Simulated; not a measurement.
Two inputs for Lu2SiO5

This input was run with an electronic-structure code:

```yaml
crystal:
  lattice:
    - [8.987, 0.0, 0.0]
    - [0.0, 6.706, 0.0]
    - [-1.6155948585, 0.0, 6.3941533656]
  atoms:
    - { symbol: Lu, position: [0.5298931237, 0.6226102087, 0.2306010537] }
    - { symbol: Lu, position: [0.4701068763, 0.1226102087, 0.2693989463] }
    - { symbol: Lu, position: [0.4701068763, 0.3773897913, 0.7693989463] }
    - { symbol: Lu, position: [0.5298931237, 0.8773897913, 0.7306010537] }
    - { symbol: Lu, position: [0.1354712689, 0.1397912363, 0.4655158711] }
    - { symbol: Lu, position: [0.8645287311, 0.6397912363, 0.0344841289] }
    - { symbol: Lu, position: [0.8645287311, 0.8602087637, 0.5344841289] }
    - { symbol: Lu, position: [0.1354712689, 0.3602087637, 0.9655158711] }
    - { symbol: Si, position: [0.2010166028, 0.5938546395, 0.4842771404] }
    - { symbol: Si, position: [0.7989833972, 0.0938546395, 0.0157228596] }
    - { symbol: Si, position: [0.7989833972, 0.4061453605, 0.5157228596] }
    - { symbol: Si, position: [0.2010166028, 0.9061453605, 0.9842771404] }
    - { symbol: O, position: [0.1034527865, 0.7935406004, 0.4902654347] }
    - { symbol: O, position: [0.8965472135, 0.2935406004, 0.0097345653] }
    - { symbol: O, position: [0.8965472135, 0.2064593996, 0.5097345653] }
    - { symbol: O, position: [0.1034527865, 0.7064593996, 0.9902654347] }
    - { symbol: O, position: [0.2114961084, 0.4345457115, 0.6809565314] }
    - { symbol: O, position: [0.7885038916, 0.9345457115, 0.8190434686] }
    - { symbol: O, position: [0.7885038916, 0.5654542885, 0.3190434686] }
    - { symbol: O, position: [0.2114961084, 0.0654542885, 0.1809565314] }
    - { symbol: O, position: [0.386611489, 0.6410388536, 0.5117078245] }
    - { symbol: O, position: [0.613388511, 0.1410388536, 0.9882921755] }
    - { symbol: O, position: [0.613388511, 0.3589611464, 0.4882921755] }
    - { symbol: O, position: [0.386611489, 0.8589611464, 0.0117078245] }
    - { symbol: O, position: [0.1304426066, 0.440670582, 0.2929011763] }
    - { symbol: O, position: [0.8695573934, 0.940670582, 0.2070988237] }
    - { symbol: O, position: [0.8695573934, 0.559329418, 0.7070988237] }
    - { symbol: O, position: [0.1304426066, 0.059329418, 0.7929011763] }
    - { symbol: O, position: [0.3886848614, 0.3806242631, 0.0692320377] }
    - { symbol: O, position: [0.6113151386, 0.8806242631, 0.4307679623] }
    - { symbol: O, position: [0.6113151386, 0.6193757369, 0.9307679623] }
    - { symbol: O, position: [0.3886848614, 0.1193757369, 0.5692320377] }
kpoints:
  mp_grid: { grid: [3, 3, 3] }
scf:
  occupations: { method: fermi_dirac, width: 0.02 }
hamiltonian:
  xc: pbe
  pseudopotentials: { kind: paw }
  dispersion: d3bjatm
output:
  forces: true
  stress: true
  populations: true
  efg:
    quadrupole_moments_barn: { Lu: 3.49, O: -0.02558 }
    contact_densities: true
```

It converged. Of its output the block on the nuclei alone is shown, without the SCF iterations, energies, forces and stress (one atom of each set):

```
--- PAW observables at the nuclei: V_zz in 10²¹ V/m², potentials from the cell's mean, atoms counted from 1 ---
  atom   1  Lu V_zz =   -27.038297   η = 0.1968   by run symmetry: allowed   C_q = -2281.7031 MHz
            electrostatic potential = -13868.654113 V   contact ρ = 6964817.367495 e/Å³
  atom   5  Lu V_zz =   -19.856454   η = 0.9888   by run symmetry: allowed   C_q = -1675.6430 MHz
            electrostatic potential = -13868.838779 V   contact ρ = 6964809.308972 e/Å³
  atom   9  Si V_zz =    +2.881998   η = 0.8942   by run symmetry: allowed
            electrostatic potential = -1363.397811 V   contact ρ = 12802.988170 e/Å³
  atom  13  O  V_zz =    +5.936709   η = 0.5737   by run symmetry: allowed   C_q = -3.6720 MHz
            electrostatic potential = -627.640577 V   contact ρ = 2155.450450 e/Å³
  atom  17  O  V_zz =    +3.799136   η = 0.2522   by run symmetry: allowed   C_q = -2.3498 MHz
            electrostatic potential = -627.218369 V   contact ρ = 2155.386770 e/Å³
  atom  21  O  V_zz =    +3.808390   η = 0.6422   by run symmetry: allowed   C_q = -2.3556 MHz
            electrostatic potential = -627.027924 V   contact ρ = 2155.755096 e/Å³
  atom  25  O  V_zz =    +4.470386   η = 0.2275   by run symmetry: allowed   C_q = -2.7650 MHz
            electrostatic potential = -627.657253 V   contact ρ = 2155.673790 e/Å³
  atom  29  O  V_zz =    +1.024419   η = 0.8413   by run symmetry: allowed   C_q = -0.6336 MHz
            electrostatic potential = -627.716268 V   contact ρ = 2156.151432 e/Å³
```

(1) Can these gradients be trusted, and how do they compare with a run on standard settings?

Answers

(1) They agree with the standard run. Against the standard input the change is `hamiltonian.dispersion`: not typed → d3bjatm. A site carries the number of its first atom; V_zz in 10²¹ V/m².

```csv
site,atom,V_zz standard,η standard,V_zz here,η here
Lu1,1,-27.0,0.20,-27.0,0.20
Lu5,5,-19.86,0.99,-19.86,0.99
Si,9,2.88,0.89,2.88,0.89
O13,13,5.94,0.57,5.94,0.57
O17,17,3.80,0.25,3.80,0.25
O21,21,3.81,0.64,3.81,0.64
O25,25,4.47,0.23,4.47,0.23
O29,29,1.02,0.84,1.02,0.84
```

All printed values agree. The dispersion term depends on the positions alone and leaves the density as it is.

On the reference run: At this cell the principal stresses reach 5 GPa in size with PBE, which can matter for small gradients. Without spin–orbit coupling the gradients at and beside Lu can be off by some per cent, at some sites by more.

Run times: of two timed runs behind this (inputs of 32 atoms), the shorter took 12 s of wall time and the longer 46 s, on 4 threads of AMD EPYC 9R45 (Zen 5). Launch command: `dft run input.yaml --threads 4 --pin off --max-ram 8192MiB --backend cpu --events-out ev --progress --plain --runs-dir out`. The hosts were shared, and the program was a development build.
